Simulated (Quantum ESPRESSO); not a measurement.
## FeSi under changes of volume

One of the cells (12.016 Å³/atom); the others are scaled copies at fixed shape and fractional positions:

```
CELL_PARAMETERS angstrom
4.58084 0.00000 0.00000
0.00000 4.58084 0.00000
0.00000 0.00000 4.58084
ATOMIC_POSITIONS crystal
Fe 0.86348 0.63652 0.36348
Fe 0.63652 0.36348 0.86348
Fe 0.36348 0.86348 0.63652
Fe 0.13652 0.13652 0.13652
Si 0.15760 0.34240 0.65760
Si 0.34240 0.65760 0.15760
Si 0.65760 0.15760 0.34240
Si 0.84240 0.84240 0.84240
```

```yaml
Program: Quantum ESPRESSO 7.5
Functional: PBEsol
Potentials_or_basis: GBRV 1.5 PBEsol
Cutoff: 762 eV
Density_cutoff: 6095 eV
k_mesh: 6 × 6 × 6
Occupations: fermi-dirac, width 0.05 eV
Spin: collinear spin, ferromagnetic start
Starting_moments: "[3.0, 3.0, 3.0, 3.0, 0.0, 0.0, 0.0, 0.0] μB"
```

| volume (Å³/atom) | energy over the lowest point (meV/atom) | pressure (GPa) | moment (μB per cell) | largest force (eV/Å) |
| --- | --- | --- | --- | --- |
| 11.544 | 0.00 | -13.6 | 3.50 | 0.069 |
| 11.780 | 21.76 | -16.6 | 3.78 | 0.071 |
| 12.016 | 48.13 | -19.5 | 3.92 | 0.126 |
| 12.251 | 78.58 | -22.0 | 4.02 | 0.189 |
| 12.487 | ? | ? | ? | ? |

Task: What does the run at 12.487 Å³/atom give?

Result: Energy over the lowest point 112.67 meV/atom; pressure -24.3 GPa; moment 4.09 μB per cell; largest force 0.248 eV/Å.

Worked out: A Birch-Murnaghan fit of order 2 (a polynomial in V^(-2/3)) to the other rows has no minimum within the range. It gives 112.88 meV/atom at 12.487 Å³/atom, against the run's 112.67, and -dE/dV = -24.5 GPa, against -24.3. A parabola through the other rows of the moment, of slope -0.231 μB per Å³/atom there, extrapolates to 4.01 μB, against the run's 4.09.

Energies are extrapolated to zero smearing.

Timing: 5 timed runs behind this (PBEsol single point; inputs of 8 atoms) took 4.3 to 4.6 min of wall time each (median 4.5 min), on 2 MPI ranks of Arm Neoverse V1. Launch command: `OMP_NUM_THREADS=1 mpirun -n 2 pw.x -nk 2 -in pw.in > pw.out`. The hosts were shared, so the times are rough.
